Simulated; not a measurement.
Runs of the program on Nb. The structure is cubic, space group Im-3m (No. 229). Conventional cell: a = 3.328 Å, b = 3.328 Å, c = 3.328 Å, α = 90.00°, β = 90.00°, γ = 90.00°. Around Nb (site symmetry m-3m) lie 8 Nb at 2.88 Å.

```tsv
task	level	potentials or basis	spin	U	cell	k mesh	cutoff (eV)	smearing	double counting	hubbard projectors	points for each segment of the path	other keys	mesh quality	gap on the mesh (eV)	pressure (GPa)
density of states	PBEsol+D4+U	built-in PAW	off	Nb d U = 3 eV	as given	11 × 11 × 11	420	fermi-dirac 0.025 eV	amf	ortho-atomic (the default)	-	-	not flagged	none	(a)
single point	PBE	built-in PAW	off	-	cell strained at random at fixed volume	11 × 11 × 11	420	fermi-dirac 0.05 eV	-	-	-	-	not flagged	none	-2.1
band structure	RPBE+D3(BJ)-ATM+U	PseudoDojo standard (PBEsol files)	SOC, no magnetisation	Nb d U = 3.5 eV	as given	11 × 11 × 11	1116	gaussian 0.15 eV	amf	all-electron-ortho-atomic	14	accuracy = high; hamiltonian.xc = rpbe	not flagged	none	-42.2
single point	PBEsol+D3(BJ)-ATM+U	built-in PAW earlier set	collinear, ferromagnetic start	Nb d U = 4.0 eV	as given	11 × 11 × 11	708	gaussian 0.15 eV	fll	ortho-atomic (the default)	-	hamiltonian.dispersion = d3bjatm; scf.n_extra_bands = 2	not flagged	none	-9.9
density of states	PBE+D3(BJ)-ATM	PseudoDojo stringent (PBE files)	off	-	cell strained at random at fixed volume	7 × 7 × 7	1116	cold 0.01 eV	-	-	-	-	coarse	none	-7.2
electron localisation function	PBE	PseudoDojo standard (PBE files)	SOC, no magnetisation	-	as given	11 × 11 × 11	1116	fermi-dirac 0.1 eV	-	-	-	-	not flagged	none	-1.7
band structure	PBE+D4	SSSP efficiency PAW	off	-	as given	11 × 11 × 11	544	cold 0.005 eV	-	-	14	scf.occupations.method = cold; scf.occupations.width = 0.005	not flagged	none	(b)
single point	PBE	built-in PAW	off	-	as given	11 × 11 × 11	420	fermi-dirac 0.05 eV	-	-	-	-	not flagged	none	-2.0
```

Q: Fill in the values left out.

A: (a) -9.2; (b) -4.4.

Caveats: some runs use coarse meshes; pairwise dispersion overbinds metals, which lowers pressure and volume (some runs); the U is typed as a test and isn't derived for this compound (some runs); U without spin polarisation on a metal has little footing (some runs); the PAW data sets come from PBE, with cores solved anew for the run's functional, which leaves a small shift of forces and pressure (some runs); the potentials were made for another functional, which shifts forces and pressure (some runs); the pressure on the cell as given is tens of GPa (some runs); the magnetic or orbital state may not be the lowest (some runs).

A k mesh can miss the band edges, and rows without SOC leave out spin-orbit coupling on Nb.

A gap of «none» marks a metal or a gap under the smearing width.

Timing: 8 timed runs behind this took 0.82 to 38 s of wall time each (median 8.8 s), on one thread of Arm Neoverse V1 or Intel Xeon at 2.3 GHz. Among them: PBE+D4 band structure, 2.3 s; PBE single point (2 runs), 0.82 to 8.9 s each. Launch command of the longest: `dft run input.yaml --threads 1 --pin off --max-ram 2560MiB --backend cpu --events-out ev --progress --plain --runs-dir out`. Each time covers all that its run computed. The hosts were shared, so the times are rough. The program was a development build.
